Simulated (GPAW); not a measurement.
# Mo (Im-3m) in GPAW: further runs

One crystal, Mo, is run at these levels: LDA, PBE, PBEsol; tasks: relaxation of cell and atoms.

All numbers are computed with GPAW 26.7.0; they aren't measurements. Logs are shortened: lines on timing, memory, paths and dates and some standing lists are left out, and cuts for length are marked. The log counts tension as positive stress, the text compression.

**1. The structure**

Symmetry: Im-3m, No. 229, cubic system. Conventional cell: a = 3.168 Å, b = 3.168 Å, c = 3.168 Å, α = 90.00°, β = 90.00°, γ = 90.00°. Mo (site symmetry m-3m) is surrounded by 8 Mo at 2.74 Å.

**2. Relaxation of cell and atoms, LDA**

run.py reads:

```python
from ase.filters import FrechetCellFilter
from ase.io import read, write
from ase.optimize import BFGS
from gpaw import GPAW, PW

atoms = read('Mo.xyz')

calc = GPAW(mode=PW(600),
            xc='LDA',
            kpts={'size': (12, 12, 12), 'gamma': True},
            occupations={'name': 'fermi-dirac', 'width': 0.05},
            nbands=16,
            convergence={'density': 1e-05, 'forces': 0.0001},
            maxiter=150,
            txt='gpaw.txt')
atoms.calc = calc
opt = BFGS(FrechetCellFilter(atoms), trajectory='relax.traj', logfile='-')
done = opt.run(fmax=0.02, steps=60)
calc.write('gs.gpw')
write('result.traj', atoms)
print('Converged:', done)
print('Cell:', atoms.cell.cellpar().round(4))
print('Volume:', round(atoms.get_volume(), 4))
print(atoms.get_scaled_positions().round(5))
```

Mo.xyz reads:

```xyz
1
Lattice="-1.5838089719 1.5838089719 1.5838089719 1.5838089719 -1.5838089719 1.5838089719 1.5838089719 1.5838089719 -1.5838089719" Properties=species:S:1:pos:R:3 pbc="T T T"
Mo     0.0000000000      0.0000000000      0.0000000000
```

Potentials or basis: the program's PAW data sets (release 1.2.1) made for this functional, pw.

The run is started by

```bash
> OMP_NUM_THREADS=1 python run.py
```

gpaw.txt:

```text
__  _  _
 | _ |_)|_||  |
 |__||  | ||/\| - 26.7.0

Input parameters:
  mode=PW(ecut=600.0),
  convergence={'density': 1e-05, 'forces': 0.0001},
  kpts=MonkhorstPack(size=(12, 12, 12), gamma=True),
  maxiter=150,
  nbands=16,
  occupations=Occupations(name='fermi-dirac', width=0.05),
  xc=XC(name='LDA')

Diagonalizing LCAO Hamiltonian
Converting LCAO to pw mode

       Mo

Atoms  # Å, Bohr magnetons
|   | symbol |        x |        y |        z |    initial magnetic moments |
|---|--------|----------|----------|----------|-----------------------------|
| 0 |     Mo | 0.000000 | 0.000000 | 0.000000 | ( 0.0000,  0.0000,  0.0000) |

Unit cell  # Å
| periodic |         x |         y |         z |  lengths |     angles |
|----------|-----------|-----------|-----------|----------|------------|
|      yes | -1.583809 |  1.583809 |  1.583809 | 2.743238 | 109.471221 |
|      yes |  1.583809 | -1.583809 |  1.583809 | 2.743238 | 109.471221 |
|      yes |  1.583809 |  1.583809 | -1.583809 | 2.743238 | 109.471221 |

Number of symmetries: 48
Symmetry operations  # r_c * U_cc + t_c -> r_c
|    | kind |            matrix            |
|----|------|------------------------------|
|  0 |  σ   |  1, 1, 1,  0, 0,-1,  0,-1, 0 |
|  1 |  C4  |  1, 1, 1,  0, 0,-1, -1, 0, 0 |
|  2 |  C2  |  1, 1, 1,  0,-1, 0,  0, 0,-1 |
|  3 |  S6  |  1, 1, 1,  0,-1, 0, -1, 0, 0 |
|  4 |  S6  |  1, 1, 1, -1, 0, 0,  0, 0,-1 |
|  5 |  C4  |  1, 1, 1, -1, 0, 0,  0,-1, 0 |
|  6 |  E   |  1, 0, 0,  0, 1, 0,  0, 0, 1 |
|  7 |  σ   |  1, 0, 0,  0, 1, 0, -1,-1,-1 |
|  8 |  σ   |  1, 0, 0,  0, 0, 1,  0, 1, 0 |
|  9 |  C3  |  1, 0, 0,  0, 0, 1, -1,-1,-1 |
| 10 |  C3  |  1, 0, 0, -1,-1,-1,  0, 1, 0 |
| 11 |  σ   |  1, 0, 0, -1,-1,-1,  0, 0, 1 |
| 12 |  σ   |  0, 1, 0,  1, 0, 0,  0, 0, 1 |
| 13 |  C2  |  0, 1, 0,  1, 0, 0, -1,-1,-1 |
| 14 |  C3  |  0, 1, 0,  0, 0, 1,  1, 0, 0 |
| 15 |  S4  |  0, 1, 0,  0, 0, 1, -1,-1,-1 |
| 16 |  S4  |  0, 1, 0, -1,-1,-1,  1, 0, 0 |
| 17 |  C3  |  0, 1, 0, -1,-1,-1,  0, 0, 1 |
| 18 |  C3  |  0, 0, 1,  1, 0, 0,  0, 1, 0 |
| 19 |  S4  |  0, 0, 1,  1, 0, 0, -1,-1,-1 |
| 20 |  σ   |  0, 0, 1,  0, 1, 0,  1, 0, 0 |
| 21 |  C3  |  0, 0, 1,  0, 1, 0, -1,-1,-1 |
| 22 |  C2  |  0, 0, 1, -1,-1,-1,  1, 0, 0 |
| 23 |  S4  |  0, 0, 1, -1,-1,-1,  0, 1, 0 |
| 24 |  C4  |  0, 0,-1,  1, 1, 1,  0,-1, 0 |
| 25 |  σ   |  0, 0,-1,  1, 1, 1, -1, 0, 0 |
| 26 |  S6  |  0, 0,-1,  0,-1, 0,  1, 1, 1 |
| 27 |  C2  |  0, 0,-1,  0,-1, 0, -1, 0, 0 |
| 28 |  C4  |  0, 0,-1, -1, 0, 0,  1, 1, 1 |
[... 159 lines left out ...]
Fermi level: 12.928
Eigenvalues  # (at kpt = [-0.000, -0.000, -0.000])
| band index |      eig [eV] | occ [0-2] |
|------------|---------------|-----------|
|          0 |       -48.186 |     2.000 |
|          1 |       -21.577 |     2.000 |
|          2 |       -21.577 |     2.000 |
|          3 |       -21.577 |     2.000 |
|          4 |         5.837 |     2.000 |
|          5 |        11.665 |     2.000 |
[... 8 lines left out ...]
|         14 |        39.013 |     0.000 |
|         15 |        42.369 |     0.000 |

No gap
No difference between direct/indirect transitions

Stress tensor  # eV/Ang^3
|         x |        y |         z |
|-----------|----------|-----------|
|  0.093770 | 0.000000 | -0.000000 |
|  0.000000 | 0.093770 |  0.000000 |
| -0.000000 | 0.000000 |  0.093770 |

Forces  # eV/Ang
|        x |       y |        z |
|----------|---------|----------|
| -0.00000 | 0.00000 | -0.00000 |  # Mo   0

Interpolating wave functions to new cell

       Mo

Atoms  # Å, Bohr magnetons
|   | symbol |         x |        y |         z |    initial magnetic moments |
|---|--------|-----------|----------|-----------|-----------------------------|
| 0 |     Mo | -0.000000 | 0.000000 | -0.000000 | ( 0.0000,  0.0000,  0.0000) |

Unit cell  # Å
| periodic |         x |         y |         z |  lengths |     angles |
|----------|-----------|-----------|-----------|----------|------------|
|      yes | -1.550449 |  1.550449 |  1.550449 | 2.685457 | 109.471221 |
|      yes |  1.550449 | -1.550449 |  1.550449 | 2.685457 | 109.471221 |
|      yes |  1.550449 |  1.550449 | -1.550449 | 2.685457 | 109.471221 |

Number of symmetries: 48
Symmetry operations  # r_c * U_cc + t_c -> r_c
|    | kind |            matrix            |
|----|------|------------------------------|
|  0 |  σ   |  1, 1, 1,  0, 0,-1,  0,-1, 0 |
|  1 |  C4  |  1, 1, 1,  0, 0,-1, -1, 0, 0 |
|  2 |  C2  |  1, 1, 1,  0,-1, 0,  0, 0,-1 |
|  3 |  S6  |  1, 1, 1,  0,-1, 0, -1, 0, 0 |
|  4 |  S6  |  1, 1, 1, -1, 0, 0,  0, 0,-1 |
|  5 |  C4  |  1, 1, 1, -1, 0, 0,  0,-1, 0 |
|  6 |  E   |  1, 0, 0,  0, 1, 0,  0, 0, 1 |
|  7 |  σ   |  1, 0, 0,  0, 1, 0, -1,-1,-1 |
|  8 |  σ   |  1, 0, 0,  0, 0, 1,  0, 1, 0 |
|  9 |  C3  |  1, 0, 0,  0, 0, 1, -1,-1,-1 |
| 10 |  C3  |  1, 0, 0, -1,-1,-1,  0, 1, 0 |
| 11 |  σ   |  1, 0, 0, -1,-1,-1,  0, 0, 1 |
| 12 |  σ   |  0, 1, 0,  1, 0, 0,  0, 0, 1 |
| 13 |  C2  |  0, 1, 0,  1, 0, 0, -1,-1,-1 |
| 14 |  C3  |  0, 1, 0,  0, 0, 1,  1, 0, 0 |
| 15 |  S4  |  0, 1, 0,  0, 0, 1, -1,-1,-1 |
| 16 |  S4  |  0, 1, 0, -1,-1,-1,  1, 0, 0 |
| 17 |  C3  |  0, 1, 0, -1,-1,-1,  0, 0, 1 |
| 18 |  C3  |  0, 0, 1,  1, 0, 0,  0, 1, 0 |
| 19 |  S4  |  0, 0, 1,  1, 0, 0, -1,-1,-1 |
| 20 |  σ   |  0, 0, 1,  0, 1, 0,  1, 0, 0 |
| 21 |  C3  |  0, 0, 1,  0, 1, 0, -1,-1,-1 |
| 22 |  C2  |  0, 0, 1, -1,-1,-1,  1, 0, 0 |
| 23 |  S4  |  0, 0, 1, -1,-1,-1,  0, 1, 0 |
| 24 |  C4  |  0, 0,-1,  1, 1, 1,  0,-1, 0 |
| 25 |  σ   |  0, 0,-1,  1, 1, 1, -1, 0, 0 |
| 26 |  S6  |  0, 0,-1,  0,-1, 0,  1, 1, 1 |
| 27 |  C2  |  0, 0,-1,  0,-1, 0, -1, 0, 0 |
| 28 |  C4  |  0, 0,-1, -1, 0, 0,  1, 1, 1 |
[... 159 lines left out ...]
Fermi level: 14.016
Eigenvalues  # (at kpt = [-0.000, -0.000, -0.000])
| band index |      eig [eV] | occ [0-2] |
|------------|---------------|-----------|
|          0 |       -47.112 |     2.000 |
|          1 |       -20.349 |     2.000 |
|          2 |       -20.349 |     2.000 |
|          3 |       -20.349 |     2.000 |
|          4 |         6.732 |     2.000 |
|          5 |        12.633 |     2.000 |
[... 8 lines left out ...]
|         14 |        41.058 |     0.000 |
|         15 |        44.928 |     0.000 |

No gap
No difference between direct/indirect transitions

Stress tensor  # eV/Ang^3
|         x |         y |         z |
|-----------|-----------|-----------|
| -0.011140 | -0.000000 | -0.000000 |
| -0.000000 | -0.011140 | -0.000000 |
| -0.000000 | -0.000000 | -0.011140 |

Forces  # eV/Ang
|       x |       y |       z |
|---------|---------|---------|
| 0.00000 | 0.00000 | 0.00000 |  # Mo   0

Interpolating wave functions to new cell

       Mo

Atoms  # Å, Bohr magnetons
|   | symbol |         x |         y |        z |    initial magnetic moments |
|---|--------|-----------|-----------|----------|-----------------------------|
| 0 |     Mo | -0.000000 | -0.000000 | 0.000000 | ( 0.0000,  0.0000,  0.0000) |

Unit cell  # Å
| periodic |         x |         y |         z |  lengths |     angles |
|----------|-----------|-----------|-----------|----------|------------|
|      yes | -1.553763 |  1.553763 |  1.553763 | 2.691196 | 109.471221 |
|      yes |  1.553763 | -1.553763 |  1.553763 | 2.691196 | 109.471221 |
|      yes |  1.553763 |  1.553763 | -1.553763 | 2.691196 | 109.471221 |

Number of symmetries: 48
Symmetry operations  # r_c * U_cc + t_c -> r_c
|    | kind |            matrix            |
|----|------|------------------------------|
|  0 |  σ   |  1, 1, 1,  0, 0,-1,  0,-1, 0 |
|  1 |  C4  |  1, 1, 1,  0, 0,-1, -1, 0, 0 |
|  2 |  C2  |  1, 1, 1,  0,-1, 0,  0, 0,-1 |
|  3 |  S6  |  1, 1, 1,  0,-1, 0, -1, 0, 0 |
|  4 |  S6  |  1, 1, 1, -1, 0, 0,  0, 0,-1 |
|  5 |  C4  |  1, 1, 1, -1, 0, 0,  0,-1, 0 |
|  6 |  E   |  1, 0, 0,  0, 1, 0,  0, 0, 1 |
|  7 |  σ   |  1, 0, 0,  0, 1, 0, -1,-1,-1 |
|  8 |  σ   |  1, 0, 0,  0, 0, 1,  0, 1, 0 |
|  9 |  C3  |  1, 0, 0,  0, 0, 1, -1,-1,-1 |
| 10 |  C3  |  1, 0, 0, -1,-1,-1,  0, 1, 0 |
| 11 |  σ   |  1, 0, 0, -1,-1,-1,  0, 0, 1 |
| 12 |  σ   |  0, 1, 0,  1, 0, 0,  0, 0, 1 |
| 13 |  C2  |  0, 1, 0,  1, 0, 0, -1,-1,-1 |
| 14 |  C3  |  0, 1, 0,  0, 0, 1,  1, 0, 0 |
| 15 |  S4  |  0, 1, 0,  0, 0, 1, -1,-1,-1 |
| 16 |  S4  |  0, 1, 0, -1,-1,-1,  1, 0, 0 |
| 17 |  C3  |  0, 1, 0, -1,-1,-1,  0, 0, 1 |
| 18 |  C3  |  0, 0, 1,  1, 0, 0,  0, 1, 0 |
| 19 |  S4  |  0, 0, 1,  1, 0, 0, -1,-1,-1 |
| 20 |  σ   |  0, 0, 1,  0, 1, 0,  1, 0, 0 |
| 21 |  C3  |  0, 0, 1,  0, 1, 0, -1,-1,-1 |
| 22 |  C2  |  0, 0, 1, -1,-1,-1,  1, 0, 0 |
| 23 |  S4  |  0, 0, 1, -1,-1,-1,  0, 1, 0 |
| 24 |  C4  |  0, 0,-1,  1, 1, 1,  0,-1, 0 |
| 25 |  σ   |  0, 0,-1,  1, 1, 1, -1, 0, 0 |
| 26 |  S6  |  0, 0,-1,  0,-1, 0,  1, 1, 1 |
| 27 |  C2  |  0, 0,-1,  0,-1, 0, -1, 0, 0 |
| 28 |  C4  |  0, 0,-1, -1, 0, 0,  1, 1, 1 |
[... 158 lines left out ...]
Fermi level: 13.904
Eigenvalues  # (at kpt = [-0.000, -0.000, -0.000])
| band index |      eig [eV] | occ [0-2] |
|------------|---------------|-----------|
|          0 |       -47.221 |     2.000 |
|          1 |       -20.475 |     2.000 |
|          2 |       -20.475 |     2.000 |
|          3 |       -20.475 |     2.000 |
|          4 |         6.638 |     2.000 |
|          5 |        12.534 |     2.000 |
[... 8 lines left out ...]
|         14 |        40.848 |     0.000 |
|         15 |        44.666 |     0.000 |

No gap
No difference between direct/indirect transitions

Stress tensor  # eV/Ang^3
|         x |         y |         z |
|-----------|-----------|-----------|
|  0.000740 | -0.000000 | -0.000000 |
| -0.000000 |  0.000740 | -0.000000 |
| -0.000000 | -0.000000 |  0.000740 |

Forces  # eV/Ang
|        x |       y |        z |
|----------|---------|----------|
| -0.00000 | 0.00000 | -0.00000 |  # Mo   0

# Writing to gs.gpw (mode='')
```

Wall time 21 s (1 thread of Arm Neoverse V2, shared host); peak memory 0.17 GiB.

What came out:

```
Free energy                            : -12.5455 eV
Relaxed volume                         : 15.00 Å³/atom
Relaxed cell                           : a = 2.691 Å, b = 2.691 Å, c = 2.691 Å, α = 109.47°, β = 109.47°, γ = 109.47°
Space group after relaxing (to 0.05 Å) : Im-3m (No. 229)
Energy gained by relaxing              : 43.6 meV/atom
Ionic steps                            : 3
Pressure after relaxing                : -0.1 GPa
Band gap on the k mesh                 : none (metal or under the smearing width)
```

The path:
```tsv
step	energy change (eV)	largest force (eV/Å)	pressure (GPa)	volume (Å³)
1	0.0000	0.0000	-15.02	15.89
2	-0.0431	0.0000	1.78	14.91
3	-0.0436	0.0000	-0.12	15.00
```

Final structure:
```yaml
crystal:
  lattice:
    - [-1.55376, 1.55376, 1.55376]
    - [1.55376, -1.55376, 1.55376]
    - [1.55376, 1.55376, -1.55376]
  atoms:
    - { symbol: Mo, position: [0.00000, 0.00000, 0.00000] }
```

Caveat: the real-space grid changes only in steps as the cell moves.

**3. Relaxation of cell and atoms, PBE**

run.py, as its differences from that of step 2:

```diff
@@ -8,3 +8,3 @@
 calc = GPAW(mode=PW(600),
-            xc='LDA',
+            xc='PBE',
             kpts={'size': (12, 12, 12), 'gamma': True},
```

Mo.xyz is that of step 2.

Potentials or basis: GPAW PAW data sets (gpaw-data 1.2.1), pw.

The run is started by

```bash
> OMP_NUM_THREADS=1 python run.py
```

It took 16 s on 1 thread of Arm Neoverse V2, shared host; peak memory 0.15 GiB.

Results (log left out):

| Quantity | Value |
| --- | --- |
| Free energy | -11.2785 eV |
| Relaxed volume | 15.74 Å³/atom |
| Relaxed cell | a = 2.735 Å, b = 2.735 Å, c = 2.735 Å, α = 109.47°, β = 109.47°, γ = 109.47° |
| Space group after relaxing (to 0.05 Å) | Im-3m (No. 229) |
| Energy gained by relaxing | 0.9 meV/atom |
| Ionic steps | 2 |
| Pressure after relaxing | 0.2 GPa |
| Band gap on the k mesh | none (metal or under the smearing width) |

The path:
```csv
step,energy change (eV),largest force (eV/Å),pressure (GPa),volume (Å³)
1,0.0000,0.0000,-2.22,15.89
2,-0.0009,0.0000,0.19,15.74
```

Final structure:
```
Mo
1.0
    -1.57883    1.57883    1.57883
     1.57883   -1.57883    1.57883
     1.57883    1.57883   -1.57883
Mo
1
Direct
  0.00000 0.00000 0.00000
```

Levels at points of the mesh, in eV from the Fermi level:
| k point | band 3 | band 4 | band 5 | band 6 | band 7 | band 8 | band 9 | band 10 | band 11 | band 12 |
| --- | --- | --- | --- | --- | --- | --- | --- | --- | --- | --- |
| (0.00, 0.00, 0.00) | -34.60 | -34.60 | -7.10 | -1.28 | -1.28 | -1.28 | 1.66 | 1.66 | 15.18 | 15.18 |
| (0.50, 0.50, 0.00) | -35.03 | -34.61 | -5.15 | -3.26 | 1.64 | 1.69 | 2.30 | 4.69 | 11.55 | 12.18 |
| (0.50, 0.50, 0.50) | -35.53 | -35.53 | -5.26 | -5.26 | 3.95 | 3.95 | 3.95 | 9.11 | 9.11 | 9.11 |

Caveat: the real-space grid changes only in steps as the cell moves.

**4. Relaxation of cell and atoms, PBEsol**

run.py, as its differences from that of step 3:

```diff
@@ -3,8 +3,10 @@
 from ase.optimize import BFGS
-from gpaw import GPAW, PW
+from gpaw import GPAW, PW, setup_paths
 
-atoms = read('Mo.xyz')
+setup_paths.insert(0, '.')
+
+atoms = read('POSCAR')
 
 calc = GPAW(mode=PW(600),
-            xc='PBE',
+            xc='PBEsol',
             kpts={'size': (12, 12, 12), 'gamma': True},
```

POSCAR reads:

```
Mo
1.0
   -1.5838089719      1.5838089719      1.5838089719
    1.5838089719     -1.5838089719      1.5838089719
    1.5838089719      1.5838089719     -1.5838089719
Mo
1
Direct
    0.0000000000      0.0000000000      0.0000000000
```

Potentials or basis: PAW data sets generated in the run's folder for this functional, pw.

The run is started by

```bash
> gpaw-setup -f PBEsol Mo
> OMP_NUM_THREADS=1 python run.py
```

It took 23 s on 1 thread of Arm Neoverse V2, shared host; peak memory 0.17 GiB.

The run converged. Its results:

- Free energy: -12.1130 eV
- Relaxed volume: 15.29 Å³/atom
- Relaxed cell: a = 2.708 Å, b = 2.708 Å, c = 2.708 Å, α = 109.47°, β = 109.47°, γ = 109.47°
- Space group after relaxing (to 0.05 Å): Im-3m (No. 229)
- Energy gained by relaxing: 19.1 meV/atom
- Ionic steps: 3
- Pressure after relaxing: 0.0 GPa
- Band gap on the k mesh: none (metal or under the smearing width)

The path:
| step | energy change (eV) | largest force (eV/Å) | pressure (GPa) | volume (Å³) |
| --- | --- | --- | --- | --- |
| 1 | 0.0000 | 0.0000 | -9.96 | 15.89 |
| 2 | -0.0189 | 0.0000 | 1.08 | 15.23 |
| 3 | -0.0191 | 0.0000 | -0.05 | 15.29 |

Final structure:
```yaml
crystal:
  lattice:
    - [-1.56368, 1.56368, 1.56368]
    - [1.56368, -1.56368, 1.56368]
    - [1.56368, 1.56368, -1.56368]
  atoms:
    - { symbol: Mo, position: [0.00000, 0.00000, 0.00000] }
```

Levels at points of the mesh, in eV from the Fermi level:
```csv
k point,band 5,band 6,band 7,band 8,band 9,band 10
"(0.00, 0.00, 0.00)",-7.22,-1.32,-1.32,-1.32,1.71,1.71
"(0.50, 0.50, 0.00)",-5.34,-3.40,1.74,1.77,2.39,4.95
"(0.50, 0.50, 0.50)",-5.50,-5.50,4.16,4.16,4.16,9.31
```

Caveat: the real-space grid changes only in steps as the cell moves.

**5. The runs side by side**

```csv
level,potentials or basis,gap on the mesh (eV),pressure (GPa),relaxed volume (Å³/atom)
LDA,"the program's PAW data sets (release 1.2.1) made for this functional, pw",none,-0.1,15.00
PBE,"GPAW PAW data sets (gpaw-data 1.2.1), pw",none,0.2,15.74
PBEsol,"PAW data sets generated in the run's folder for this functional, pw",none,0.0,15.29
```

Alike in all rows: task relaxation of cell and atoms; no spin polarisation; cell relaxed; k mesh 12 × 12 × 12; cutoff (eV) 600; smearing fermi-dirac 0.05 eV.

Caveats: the real-space grid changes only in steps as the cell moves.

Total energies depend on the potentials used, so only differences within one code and one set of settings carry meaning.
